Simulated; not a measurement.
# PdTe (TePd-type): zero-pressure volume and bulk modulus with PBE + D3(BJ)-ATM, part 2 of 2

Aim: take the cell of PdTe (TePd-type) to zero pressure with PBE + D3(BJ)-ATM, then fit an equation of state.

DFT PBE + D3(BJ)-ATM, scalar-relativistic, plane waves, PAW.

### 7 Volume × 1.04 of the new zero

input.yaml

```yaml
crystal:
  lattice:
    - [4.2188861349, 1.0e-10, 0.0]
    - [-2.1094430676, 3.6536625684, 0.0]
    - [0.0, 0.0, 5.7363414667]
  atoms:
    - { symbol: Te, position: [0.3333333333, 0.6666666667, 0.25] }
    - { symbol: Te, position: [0.6666666667, 0.3333333333, 0.75] }
    - { symbol: Pd, position: [0.0, 0.0, 0.0], spin: 0.05 }
    - { symbol: Pd, position: [0.0, 0.0, 0.5], spin: 0.05 }
basis:
  ecutwfc: 420
  ecutrho_ratio: 4
kpoints:
  mp_grid: { grid: [6, 6, 4] }
hamiltonian:
  xc: pbe
  dispersion: d3bjatm
scf:
  occupations: { method: gaussian, width: 0.05 }
output:
  forces: true
  stress: true
  eigenvalues: true
  populations: true
magnetization:
  spin_polarized: true
relax:
  f_tol: 0.01
  max_steps: 40
  cell: { stress_tol: 0.1, fix: [volume] }
```

Started as:

```sh
$ dft run input.yaml --threads 4 --pin off --max-ram 8192MiB --backend cpu --events-out ev --progress --plain --runs-dir out
```

Log:

```text
Warning: RAYON_NUM_THREADS=4 ignored (pool sized by the plan → 4); use --threads N
Engine: dft, aarch64-unknown-linux-gnu
Pseudopotentials: kind: paw
Pseudopotential: Te, paw, valence charge 16, recommended cutoff 420 eV (normal), Te.paw
Pseudopotential: Pd, paw, valence charge 18, recommended cutoff 420 eV (normal), Pd.paw
Functional definition: PBE
  parameter kappa = 0.804
  parameter beta = 0.06672455060314922
  exchange = pbe_x(kappa = kappa, mu = beta*pi^2/3)
  correlation = pbe_c(beta = beta)
Crystal: 4 atoms, lattice volume = 88.422 Å³
Basis set: ecut = 420 eV, 1693 PW (Γ), exchange–correlation on 60×60×80 points (8 copies of the dense FFT grid, shifted against one another)
Bands: 41, of which v1, the nominal top of the filled ones, is band 34 counted from 1 (33 counted from 0)
Symmetry: 24 space group operations
Space group: P63/mmc (ITA 194), of the structure as read, at distance tolerance 4.5e-5 Å
Magnetic group: BNS 194.263 (UNI 1493), of the structure as read, at distance tolerance 4.5e-5 Å
k-points: 21 of 144
Non-local potential: Te, projectors of the file, l = 0: 2, l = 1: 2, l = 2: 2, l = 3: 2
Non-local potential: Pd, projectors of the file, l = 0: 2, l = 1: 2, l = 2: 2, l = 3: 1
PAW form: soft (Blöchl's): semilocal exchange-correlation on the pseudo side does not see the compensation charge
PAW one-centre angular grid: Te, 590 points (default); XC on 64 Gauss nodes
PAW one-centre angular grid: Pd, 590 points (default); XC on 64 Gauss nodes
Initial density: superposition of atomic densities (chi_scale 0.1, normalization cell)
Starting moments: Σ|m| = 0.1 μB on 2 of 4 sites
Initial wavefunctions: pseudopotential atomic-orbital guess
Functional: x = pbe(κ = 0.804, μ = 0.2195149727645171), c = pbe(β = 0.06672455060314922)
SCF iter   1: F=—  HF=-27912.282892 eV  |F-HF|=—  |Δ(HF+E_count)|=         —  Δρ=6.17e-2 (↑6.17e-2 ↓5.97e-2)  dr2=1.88e1  dr2_m=1.15e-3  M=0.055 μB ∫|m|=0.055 μB  β_m=0.30  ethr=3.10e-3  ⟨swp⟩=7.1  Hψ=6892  notcnv=0  defer=4
preconditioner: auto → Kerker (q_TF=auto, 2.611 Å⁻¹)  [metal: Δε(μ)=0.013 eV  Ē_g=7.913 eV  σ=0.050 eV  W_gap=0.15  n_scr=22 (ndim 8)  ℏωp=22.3 eV  f_vac=0.012  D(μ)=5.11/eV (n_scr^D=52)]
spin=Collinear: Kerker preconditioning applied to the charge; magnetization (m = ρ↑ − ρ↓) channel mixes plain (no charge-response kernel on spin).
SCF iter   2: F=—  HF=-27909.467142 eV  |F-HF|=—  |Δ(HF+E_count)|=    2.82e0  Δρ=2.41e-2 (↑2.41e-2 ↓2.29e-2)  dr2=2.67e0  dr2_m=6.59e-4  M=0.056 μB ∫|m|=0.056 μB  β_m=0.30  ethr=3.10e-3  ⟨swp⟩=3.0  Hψ=3956  notcnv=0  defer=90
SCF iter   3: F=—  HF=-27909.021152 eV  |F-HF|=—  |Δ(HF+E_count)|=   4.46e-1  Δρ=1.05e-2 (↑1.01e-2 ↓1.05e-2)  dr2=1.69e-1  dr2_m=6.42e-4  M=0.050 μB ∫|m|=0.050 μB  β_m=0.30  ethr=3.10e-3  ⟨swp⟩=2.0  Hψ=2509  notcnv=0  defer=92
SCF iter   4: F=—  HF=-27909.008742 eV  |F-HF|=—  |Δ(HF+E_count)|=   1.24e-2  Δρ=2.07e-3 (↑1.97e-3 ↓2.07e-3)  dr2=8.04e-3  dr2_m=3.90e-4  M=0.048 μB ∫|m|=0.048 μB  β_m=0.30  ethr=2.48e-4  ⟨swp⟩=2.0  Hψ=3224  notcnv=0  defer=92
SCF iter   5: F=—  HF=-27909.007151 eV  |F-HF|=—  |Δ(HF+E_count)|=   1.59e-3  Δρ=1.45e-3 (↑1.43e-3 ↓1.45e-3)  dr2=4.43e-3  dr2_m=2.36e-4  M=0.045 μB ∫|m|=0.045 μB  β_m=0.30  ethr=1.18e-5  ⟨swp⟩=1.0  Hψ=1630  notcnv=0  defer=92
SCF iter   6: F=—  HF=-27909.006461 eV  |F-HF|=—  |Δ(HF+E_count)|=   6.90e-4  Δρ=7.11e-4 (↑7.11e-4 ↓4.24e-4)  dr2=3.84e-4  dr2_m=1.47e-4  M=0.042 μB ∫|m|=0.042 μB  β_m=0.30  ethr=6.52e-6  ⟨swp⟩=2.0  Hψ=2972  notcnv=0  defer=92
SCF iter   7: F=—  HF=-27909.006398 eV  |F-HF|=—  |Δ(HF+E_count)|=   6.28e-5  Δρ=4.37e-4 (↑4.37e-4 ↓3.58e-4)  dr2=9.95e-5  dr2_m=9.28e-5  M=0.039 μB ∫|m|=0.039 μB  β_m=0.30  ethr=5.64e-7  ⟨swp⟩=2.2  Hψ=2729  notcnv=0  defer=92
Mixer restart at iter 7: flushing history
spin-set hold released at iteration 7 (site moments contracting): the magnetisation degrees of freedom join the quasi-Newton model from the next iteration; the mixer history was flushed
SCF iter   8: F=—  HF=-27909.006405 eV  |F-HF|=—  |Δ(HF+E_count)|=   6.56e-6  Δρ=3.62e-4 (↑3.62e-4 ↓2.65e-4)  dr2=6.77e-5  dr2_m=6.00e-5  M=0.037 μB ∫|m|=0.037 μB  β_m=0.65  ethr=1.46e-7  ⟨swp⟩=1.0  Hψ=1698  notcnv=0  defer=92
SCF iter   9: F=—  HF=-27909.006393 eV  |F-HF|=—  |Δ(HF+E_count)|=   1.13e-5  Δρ=1.28e-4 (↑7.12e-5 ↓1.28e-4)  dr2=1.25e-5  dr2_m=6.27e-6  M=0.026 μB ∫|m|=0.026 μB  β_m=0.71  ethr=9.96e-8  ⟨swp⟩=2.4  Hψ=2587  notcnv=0  defer=92
SCF iter  10: F=—  HF=-27909.006398 eV  |F-HF|=—  |Δ(HF+E_count)|=   4.29e-6  Δρ=7.22e-5 (↑7.22e-5 ↓6.17e-5)  dr2=2.84e-6  dr2_m=3.33e-6  M=0.022 μB ∫|m|=0.022 μB  β_m=0.86  ethr=1.83e-8  ⟨swp⟩=2.1  Hψ=2188  notcnv=0  defer=92
SCF iter  11: F=—  HF=-27909.006404 eV  |F-HF|=—  |Δ(HF+E_count)|=   6.59e-6  Δρ=3.25e-5 (↑2.95e-5 ↓3.25e-5)  dr2=1.68e-7  dr2_m=7.16e-7  M=0.012 μB ∫|m|=0.012 μB  β_m=0.93  ethr=4.18e-9  ⟨swp⟩=2.0  Hψ=2820  notcnv=0  defer=92
SCF iter  12: F=—  HF=-27909.006406 eV  |F-HF|=—  |Δ(HF+E_count)|=   1.92e-6  Δρ=1.93e-5 (↑1.93e-5 ↓1.64e-5)  dr2=1.49e-7  dr2_m=2.31e-7  M=0.007 μB ∫|m|=0.007 μB  β_m=0.96  ethr=1.47e-10  ⟨swp⟩=11.6  Hψ=7804  notcnv=0
SCF iter  13: F=—  HF=-27909.006407 eV  |F-HF|=—  |Δ(HF+E_count)|=   7.27e-7  Δρ=9.52e-6 (↑4.15e-6 ↓9.52e-6)  dr2=1.77e-7  dr2_m=2.38e-8  M=0.002 μB ∫|m|=0.002 μB  β_m=0.98  ethr=2.19e-10  ⟨swp⟩=2.1  Hψ=3063  notcnv=0
SCF iter  14: F=—  HF=-27909.006407 eV  |F-HF|=—  |Δ(HF+E_count)|=   6.85e-8  Δρ=1.94e-6 (↑1.45e-6 ↓1.94e-6)  dr2=1.38e-8  dr2_m=5.75e-10  M=0.000 μB ∫|m|=0.000 μB  β_m=0.99  ethr=1.47e-10  ⟨swp⟩=2.9  Hψ=6089  notcnv=0
SCF iter  15: F=—  HF=-27909.006407 eV  |F-HF|=—  |Δ(HF+E_count)|=   1.13e-8  Δρ=4.91e-7 (↑4.29e-7 ↓4.91e-7)  dr2=6.63e-10  dr2_m=7.05e-11  M=0.000 μB ∫|m|=0.000 μB  β_m=1.00  ethr=2.02e-11  ⟨swp⟩=3.1  Hψ=4026  notcnv=0
SCF iter  16: F=-27909.006407 eV  HF=-27909.006407 eV  |F-HF|=2.18e-11  |Δ(HF+E_count)|=   1.27e-9  Δρ=1.02e-7 (↑1.02e-7 ↓9.32e-8)  dr2=2.48e-11  dr2_m=3.57e-12  M=0.000 μB ∫|m|=0.000 μB  ethr=1.00e-12  ⟨swp⟩=2.0  Hψ=3318  notcnv=0
WARN: the starting moments were not kept: the SCF closed with an absolute magnetisation of 2.9e-5 μB, where they sum to 0.1 μB in size (2 sites). That is at most 0.1 of that sum. Measured as dr2_m measures the in/out step, that magnetisation stands 7.9e-11 eV from none, at or under the dr2_threshold of 1.0e-7 eV: it is no larger than a step whose dr2_m would equal this threshold. The system may hold no moment; this SCF shows only that its start led to no more than that. To try another start: raise the starting moments (crystal.atoms[].spin, magnetization.per_species, magnetization.initial_magnetization, or on a non-collinear deck that types none of these the spinor_matrix: blocks that start its atoms; where the total moment is fixed, keep their sum and leave initial_magnetization as it is; typed ones take the place of any that the run laid by itself, positive ones on a crystal's lanthanoids without a Hubbard term where scf.initial_density.shell_occupations: [] is typed) or, if the notice of its spin-set hold's release reads "site moments contracting" or "site moments show no strong build", lengthen the hold (scf.mixing.spin_hold: { on: { confirm: 4 } }). Each may lead to a state that holds a moment. A second SCF, from the converged charge density, with the starting moments and any scf.initial_density.shell_occupations laid on it anew, would have followed, and was not run: the deck does not ask for one (magnetization.retry_lost_moments is false, the default). To let it run, set magnetization.retry_lost_moments: true and run the deck again, where that key's refused combinations let it; where memory then withholds it, that run's warning says so.
SCF 1 converged in 16 iterations: F = -27909.006407 eV  dr2 = 2.48e-11
relax step   1: F+E_penalty+E_count = -27909.00640694 eV  Δ(F+E_penalty+E_count) = +0.000e0 eV  max|allowed force component| = 3.325e-18 eV/Å  Δτ_max = 0.0000 Å  P = -3.751 GPa  Ω = 88.422 Å³  fix = [volume]  reactions: volume -3.751 GPa  (16 SCF iters, dr2 threshold 1.00e-7 eV, accepted)
Initial density: handed on by an earlier stage of this run
Starting moments: Σ|m| = 0.1 μB on 2 of 4 sites; this step starts from the density that it was given
Initial wavefunctions: those handed on with the density
iter 1 solved again at ethr=8.16e-8 eV; its pass at ethr=3.10e-3 eV (dr2=5.55e-5 eV) is discarded
SCF iter   1: F=—  HF=-27909.006495 eV  |F-HF|=—  |Δ(HF+E_count)|=         —  Δρ=1.08e-4 (↑1.08e-4 ↓1.08e-4)  dr2=2.87e-5  dr2_m=8.50e-9  M=0.000 μB ∫|m|=0.000 μB  β_m=0.30  ethr=8.16e-8  ⟨swp⟩=3.0  Hψ=8043  notcnv=0
preconditioner: auto → Kerker (q_TF=auto, 2.611 Å⁻¹)  [metal: Δε(μ)=0.026 eV  Ē_g=8.457 eV  σ=0.050 eV  W_gap=0.27  n_scr=22 (ndim 8)  ℏωp=22.3 eV  f_vac=0.022  D(μ)=8.17/eV (n_scr^D=108)]
spin=Collinear: Kerker preconditioning applied to the charge; magnetization (m = ρ↑ − ρ↓) channel mixes plain (no charge-response kernel on spin).
SCF iter   2: F=—  HF=-27909.006491 eV  |F-HF|=—  |Δ(HF+E_count)|=   4.42e-6  Δρ=7.48e-5 (↑7.48e-5 ↓7.47e-5)  dr2=1.16e-5  dr2_m=4.66e-9  M=0.000 μB ∫|m|=0.000 μB  β_m=0.55  ethr=4.22e-8  ⟨swp⟩=1.1  Hψ=1729  notcnv=0
SCF iter   3: F=—  HF=-27909.006489 eV  |F-HF|=—  |Δ(HF+E_count)|=   1.98e-6  Δρ=2.03e-5 (↑2.03e-5 ↓2.02e-5)  dr2=1.65e-6  dr2_m=3.26e-10  M=0.000 μB ∫|m|=0.000 μB  β_m=0.62  ethr=1.71e-8  ⟨swp⟩=1.3  Hψ=1740  notcnv=0
SCF iter   4: F=—  HF=-27909.006488 eV  |F-HF|=—  |Δ(HF+E_count)|=   2.82e-7  Δρ=6.75e-6 (↑6.72e-6 ↓6.75e-6)  dr2=1.05e-7  dr2_m=9.54e-12  M=0.000 μB ∫|m|=0.000 μB  β_m=0.81  ethr=2.42e-9  ⟨swp⟩=2.0  Hψ=2134  notcnv=0
SCF iter   5: F=-27909.006488 eV  HF=-27909.006488 eV  |F-HF|=3.35e-9  |Δ(HF+E_count)|=   5.99e-9  Δρ=1.56e-6 (↑1.56e-6 ↓1.54e-6)  dr2=8.73e-9  dr2_m=7.20e-13  M=0.000 μB ∫|m|=0.000 μB  ethr=5.22e-11  ⟨swp⟩=5.0  Hψ=6376  notcnv=0
the starting moments were not kept: the SCF closed with an absolute magnetisation of 3.5e-6 μB, where they sum to 0.1 μB in size (2 sites). That is at most 0.1 of that sum. Measured as dr2_m measures the in/out step, that magnetisation stands 1.2e-12 eV from none, at or under the dr2_threshold of 3.6e-8 eV: it is no larger than a step whose dr2_m would equal this threshold.
SCF 2 converged in 5 iterations: F = -27909.006488 eV  dr2 = 8.73e-9
relax step   2: F+E_penalty+E_count = -27909.00648849 eV  Δ(F+E_penalty+E_count) = -8.155e-5 eV  max|allowed force component| = 2.602e-18 eV/Å  Δτ_max = 0.0000 Å  P = -3.738 GPa  Ω = 88.422 Å³  energy of the carried Pulay correction = +1.772e-6 eV  fix = [volume]  reactions: volume -3.738 GPa  (5 SCF iters, dr2 threshold 3.55e-8 eV, accepted)
Initial wavefunctions: pseudopotential atomic-orbital guess (no wavefunctions were taken with the density)
iter 1 solved again at ethr=2.32e-8 eV; its pass at ethr=3.10e-3 eV (dr2=1.58e-5 eV) is discarded
SCF iter   1: F=—  HF=-27909.006473 eV  |F-HF|=—  |Δ(HF+E_count)|=         —  Δρ=2.61e-6 (↑2.60e-6 ↓2.61e-6)  dr2=1.07e-8  dr2_m=7.61e-13  M=0.000 μB ∫|m|=0.000 μB  β_m=0.30  ethr=2.32e-8  ⟨swp⟩=4.3  Hψ=12598  notcnv=0
preconditioner: auto → Kerker (q_TF=auto, 2.611 Å⁻¹)  [metal: Δε(μ)=0.026 eV  Ē_g=8.458 eV  σ=0.050 eV  W_gap=0.27  n_scr=22 (ndim 8)  ℏωp=22.3 eV  f_vac=0.022  D(μ)=8.18/eV (n_scr^D=108)]
spin=Collinear: Kerker preconditioning applied to the charge; magnetization (m = ρ↑ − ρ↓) channel mixes plain (no charge-response kernel on spin).
SCF iter   2: F=—  HF=-27909.006469 eV  |F-HF|=—  |Δ(HF+E_count)|=   3.87e-6  Δρ=1.80e-6 (↑1.79e-6 ↓1.80e-6)  dr2=4.66e-9  dr2_m=4.27e-13  M=0.000 μB ∫|m|=0.000 μB  β_m=0.57  ethr=1.58e-11  ⟨swp⟩=2.4  Hψ=2975  notcnv=0
SCF iter   3: F=—  HF=-27909.006469 eV  |F-HF|=—  |Δ(HF+E_count)|=   3.22e-9  Δρ=4.71e-7 (↑4.71e-7 ↓4.68e-7)  dr2=7.53e-10  dr2_m=7.43e-14  M=0.000 μB ∫|m|=0.000 μB  β_m=0.71  ethr=6.86e-12  ⟨swp⟩=2.2  Hψ=2223  notcnv=0
SCF iter   4: F=-27909.006469 eV  HF=-27909.006469 eV  |F-HF|=2.18e-11  |Δ(HF+E_count)|=  3.57e-10  Δρ=1.56e-7 (↑1.55e-7 ↓1.56e-7)  dr2=8.64e-11  dr2_m=2.64e-14  M=0.000 μB ∫|m|=0.000 μB  ethr=1.00e-12  ⟨swp⟩=3.4  Hψ=6222  notcnv=0
the starting moments were not kept: the SCF closed with an absolute magnetisation of 2.0e-6 μB, where they sum to 0.1 μB in size (2 sites). That is at most 0.1 of that sum. Measured as dr2_m measures the in/out step, that magnetisation stands 3.8e-13 eV from none, at or under the dr2_threshold of 1.6e-10 eV: it is no larger than a step whose dr2_m would equal this threshold.
SCF 3 converged in 4 iterations: F = -27909.006469 eV  dr2 = 8.64e-11
relax step   3: F+E_penalty+E_count = -27909.00646925 eV  Δ(F+E_penalty+E_count) = +1.924e-5 eV  max|allowed force component| = 2.313e-18 eV/Å  Δτ_max = 0.0000 Å  P = -3.738 GPa  Ω = 88.422 Å³  fix = [volume]  reactions: volume -3.738 GPa  stress off target by 2.07e-2 GPa on what of the cell is left free  SCF on the basis re-selected at this cell (its energy is not comparable with the rows above)  (4 SCF iters)
basis re-selected at this cell: Δ(F+E_penalty+E_count) = +1.924e-5 eV, ΔP = +0.000 GPa vs the last step (what re-selecting the basis moved, of the pressure what is left beyond the Pulay correction that the steps carried, after the strain that the cell walked since its last selection, with what the two solves' SCF thresholds leave and, on support functions, any second-order correction that the steps lacked; it is no measure of the basis error at this ecutwfc). This SCF's stress stands 2.07e-2 GPa from its target on what of the cell is left free (relax.cell.stress_tol is 1.00e-1 GPa) and its largest allowed force component is 2.31e-18 eV/Å (relax.f_tol is 1.00e-2 eV/Å): within both
SCF converged after 4 iterations
Magnetization: 0.0000 μB (34.0000 up, 34.0000 down)
Absolute magnetization: 0.0000 μB (∫|ρ↑−ρ↓|, with the PAW one-centre terms)
Spin contamination: 0.0000 ħ² per cell (⟨S²⟩ above its minimum at these occupations)
Per-site moments (μB) at R_I (Å): [(3.22932696886655e-7, 1.1657099956850605), (3.229326967284223e-7, 1.1657099956850605), (4.519205533009928e-7, 1.1657099956850605), (4.5192055329531924e-7, 1.1657099956850605)]
Free energy (F): -27909.006469 eV
Harris-Foulkes:  -27909.006469 eV  (|F-HF|=2.18e-11)
Internal energy: -27908.996239 eV  (E = F + TS)
E sigma→0 (E₀):  -27909.001354 eV
Entropy (-TS):   -0.010230 eV (-2.558 meV/atom)
Fermi energy:    13.993535 eV
--- Per-component energies (eV) ---
  E_band       = -870.196776
  E_kinetic    = 1390.346865
  E_local      = -6717.006654  (includes V_loc(G=0)·N_el)
  E_nonlocal   = -184.600037
  E_hartree    = 3347.330974
  E_xc         = -586.069996
  E_vxc        = -631.812796  (∫ρ·V_xc dr)
  E_paw        = -16827.238001  (= ΣΔE_a)
  E_vpaw       = -1421.786357  (= ΣTr[D̂ρ^β])
  E_aug_tail   = 0.000063  (compensation charges beyond the density's cutoff)
  E_ewald      = -8329.737725
  E_disp       = -2.021728  (pairwise vdW)
  E_smearing   = -0.010230  (= −TS)
  E_closure    = -0.000000  (closes the sum)
  Σ components = -27909.006469   (vs F -27909.006469, Δ=0.00e0)
--- Forces (eV/Å), atoms counted from 1 ---
  atom   1  Te    -0.00000000    -0.00000000     0.00000000
  atom   2  Te     0.00000000     0.00000000     0.00000000
  atom   3  Pd    -0.00000000     0.00000000     0.00000000
  atom   4  Pd    -0.00000000    -0.00000000     0.00000000
  max |Σ_I F_I| component: 3.16e-30 eV/Å
--- Stress (GPa, compression-positive) ---
       -3.727477       0.000000       0.000000
        0.000000      -3.727477       0.000000
        0.000000       0.000000      -3.758475
  P = ⅓ Tr σ = -3.7378 GPa (-37.378 kbar)
--- Band table (eV; the first three rows and the last of 42) ---
  k-point 0 ↑: bands = ["-70.4537", "-70.4436", "-36.2536", "-36.2183", "-36.2183", "-36.2051", "-36.2051", "-36.1151", "-23.4130", "-23.4130", "-23.4092", "-23.4092", "-23.4089", "-23.4086", "-23.4078", "-23.4078", "-23.4036", "-23.4036", "0.9206", "3.0994", "7.8899", "8.9216", "8.9216", "9.8469", "10.6234", "10.6234", "11.0424", "11.0424", "12.0099", "12.0099", "13.0259", "13.0259", "13.7783", "14.5162", "15.7318", "15.7318", "16.5272", "17.1118", "19.3308", "19.3308", "22.1101"]
  k-point 1 ↑: bands = ["-70.4523", "-70.4451", "-36.2335", "-36.2164", "-36.2164", "-36.2071", "-36.2071", "-36.1355", "-23.4121", "-23.4121", "-23.4095", "-23.4095", "-23.4088", "-23.4086", "-23.4076", "-23.4076", "-23.4046", "-23.4046", "1.1453", "2.6185", "8.6472", "9.1278", "9.1278", "10.0784", "10.5393", "10.5393", "10.7698", "10.7698", "11.6334", "11.6334", "13.0902", "13.2989", "13.8062", "13.8062", "15.5266", "15.5266", "17.2410", "18.1154", "19.4440", "19.4440", "21.0561"]
  k-point 2 ↑: bands = ["-70.4487", "-70.4487", "-36.2117", "-36.2117", "-36.2117", "-36.2117", "-36.1846", "-36.1846", "-23.4104", "-23.4104", "-23.4104", "-23.4104", "-23.4087", "-23.4087", "-23.4065", "-23.4065", "-23.4065", "-23.4065", "1.7749", "1.7749", "9.7145", "9.7145", "9.7145", "9.7145", "9.9973", "9.9973", "11.1547", "11.1547", "11.1547", "11.1547", "12.2778", "12.2778", "14.8586", "14.8586", "14.8586", "14.8586", "18.4648", "18.4648", "19.9519", "19.9519", "19.9519"]
  k-point 20 ↓: bands = ["-70.4486", "-70.4486", "-36.2129", "-36.2129", "-36.2126", "-36.2126", "-36.1845", "-36.1845", "-23.4113", "-23.4113", "-23.4090", "-23.4090", "-23.4076", "-23.4076", "-23.4071", "-23.4071", "-23.4047", "-23.4047", "2.5338", "2.5338", "8.6423", "8.6423", "9.2452", "9.2452", "9.9629", "9.9629", "11.2255", "11.2255", "11.2713", "11.2713", "11.8525", "11.8525", "12.2075", "12.2075", "16.0263", "16.0263", "19.3542", "19.3542", "19.5166", "19.5166", "22.1431"]
--- Relaxed structure (2 steps of the walk, 2 accepted, 1 SCFs on fresh bases) ---
  F+E_penalty+E_count = -27909.00646925 eV   max|allowed force component| = 2.313e-18 eV/Å   (the final SCF, on the basis selected at the relaxed cell)
  cell:  # Å, volume = 88.4222 Å³
    - [4.214764349649869, 1.3646899787925027e-10, 0.0]
    - [-2.1073821749431203, 3.65009299769355, 0.0]
    - [0.0, 0.0, 5.747566544410031]
  atoms:
    - { symbol: Te, position: [0.33333333333333337, 0.6666666666666669, 0.25] }
    - { symbol: Te, position: [0.6666666666666667, 0.3333333333333333, 0.75] }
    - { symbol: Pd, position: [-6.750998854213812e-35, -7.247942643471884e-35, -5.595697639826824e-36] }
    - { symbol: Pd, position: [-6.395692217471212e-35, -6.918490705134065e-35, 0.5] }
--- Löwdin populations: 4 sites ---
  site symbol       q [e]    m [muB]
     0     Te     16.4152     0.0000
     1     Te     16.4152     0.0000
     2     Pd     17.3357     0.0000
     3     Pd     17.3357     0.0000
  spilling = 0.007328 (of n_electrons = 68.000000)
```

Run time: 9.4 s. Hardware: 4 threads of Arm Neoverse V1, shared host; peak memory 0.49 GiB.

The steps of the relaxation:

```
step  energy from step 1 (meV/atom)  largest force component (eV/Å)  pressure (GPa)  volume (Å³/atom)
   1                            0.0                           0.000           -3.75            22.106
   2                            0.0                           0.000           -3.74            22.106
   3                            0.0                           0.000           -3.74            22.106
```

Step 1 is the start. Step 3 repeats the geometry before it on a plane-wave basis chosen anew for the final cell, which leaves the energy as it was. The run keeps the 24 symmetry operations that it found, so it can't reach a distortion that breaks them.

Read off: volume 22.106 Å³/atom, pressure -3.74 GPa, metallic, no moment left.

### 8 Energy and pressure against volume

Energies have the smearing extrapolated to zero and count from the lowest point.

```
volume (Å³/atom)  energy (meV/atom)  pressure (GPa)
          20.405              13.26            5.13
          20.830               3.31            2.47
          21.255               0.00            0.12
          21.680               2.60           -1.94
          22.106              10.32           -3.74
```

volume (Å³/atom), energy (meV/atom) and a bar:
```
    20.41       13.3 ##############################
    20.83        3.3 #######
    21.26        0.0 
    21.68        2.6 ######
    22.11       10.3 #######################
```

### 9 What came out

The summary covers parts 1 to 2.

```
         quantity           value
               V0  21.272 Å³/atom
               B0         110 GPa
  gap on the mesh    none (metal)
dispersion energy   -525 meV/atom
      time in all            43 s
```

In words: PBE + D3(BJ)-ATM puts the minimum at 21.27 Å³/atom, +0.5 % from the cell given, which stood at 4.4 GPa under PBE, with a bulk modulus of 110 GPa. A measured lattice constant a of PdTe is 4.152 Å (powder; “Evidence for Unconventional Superconductivity and Nontrivial Topology in PdTe”, 2023, arxiv:2304.14453); the calculated 4.164 Å misses it by +0.3 %. 2 values of this kind are on record (4.152 to 4.15331 Å); this one was drawn at random among those near their median, those with a stated uncertainty first. The calculation is for 0 K without zero-point motion. A run loses the moments it was seeded with; other starts can end magnetic. Spin–orbit coupling is left out, though the cell holds Te; it can open a gap where p bands cross.
